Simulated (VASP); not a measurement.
# Vacuum levels of a slab or layer: centre for the dipole put into the vacuum's far side

DIPOL names the slab's centre. The potential step of the correction lies half a cell from there, and here it cuts through the slab.

Each of these inputs has this fault, where another one for the same material works.

| Material | Functional | What happens |
|---|---|---|
| SrO, slab | PBE | not converged after 150 steps |
| GaN, slab | PBEsol | warning: no field-free region found |
| ZnS, slab | PBE | not converged after 150 steps |
| AlN, slab | SCAN | warning: no field-free region found |
| CdS, slab | PBEsol | warning: no field-free region found |
| WSi₂, slab | PBEsol | not converged after 150 steps |
| SiC, slab | PBE | not converged after 150 steps |
| C, slab | PBEsol | not converged after 150 steps |

The input for SrO that works:

INCAR:
```
SYSTEM = SrO
PREC     = Accurate       ! precision mode
ENCUT    = 525            ! plane-wave cutoff, eV
EDIFF    = 1E-6           ! SCF threshold, eV
ISMEAR   = 0              ! smearing method
SIGMA    = 0.1            ! smearing width, eV
LREAL    = .FALSE.        ! projectors in reciprocal space
LASPH    = .TRUE.         ! aspherical terms in the spheres
ALGO     = Normal         ! electronic algorithm
NELM     = 150            ! most SCF steps
LWAVE    = .FALSE.        ! write WAVECAR
LCHARG   = .FALSE.        ! write CHGCAR
GGA      = PE             ! functional
KPAR     = 4            
LVHAR    = .TRUE.       
LVACPOTAV= .TRUE.       
LDIPOL   = .TRUE.       
IDIPOL   = 3            
DIPOL    = 0.5 0.5 0.5  
AMIN     = 0.01          
```

KPOINTS:
```
Automatic mesh
0
Gamma
  7 7 1
  0 0 0
```

POSCAR:
```
SrO
1.0
    3.6797061721      0.0000000000      0.0000000000
   -1.8398530861      3.1867190236      0.0000000000
    0.0000000000      0.0000000000     19.5067012617
Sr O
2 2
Direct
    0.1666666667      0.5833333333      0.3844832552
    0.8333333333      0.9166666667      0.5385055816
    0.5000000000      0.2500000000      0.4614944184
    0.1666666667      0.5833333333      0.6155167448
```

Commands:
```
cat potpaw_PBE.64/Sr_sv/POTCAR potpaw_PBE.64/O/POTCAR > POTCAR
mpirun -np 4 vasp_std > vasp.out
```

Changes against the working input:
```
- DIPOL = 0.5 0.5 0.5
+ DIPOL = 0.5 0.5 0.0
```

Cost: 24 timed runs behind this (8 unconverged or failed) lasted 18 s to 2.1 h of wall time each (median 4.8 min), on 4 to 8 MPI ranks of various AMD EPYC and Intel Xeon processors. For example: PBE relaxation (3 runs, 4 to 8 atoms), 18 to 46 min each on 4 MPI ranks; PBEsol relaxation (4 runs, 6 to 16 atoms), 14 min to 1.7 h each on 4 to 8 MPI ranks; SCAN relaxation (6 atoms), 2.1 h on 4 MPI ranks. This isn't a like-for-like benchmark. The hosts were shared with other jobs, which can slow a run.
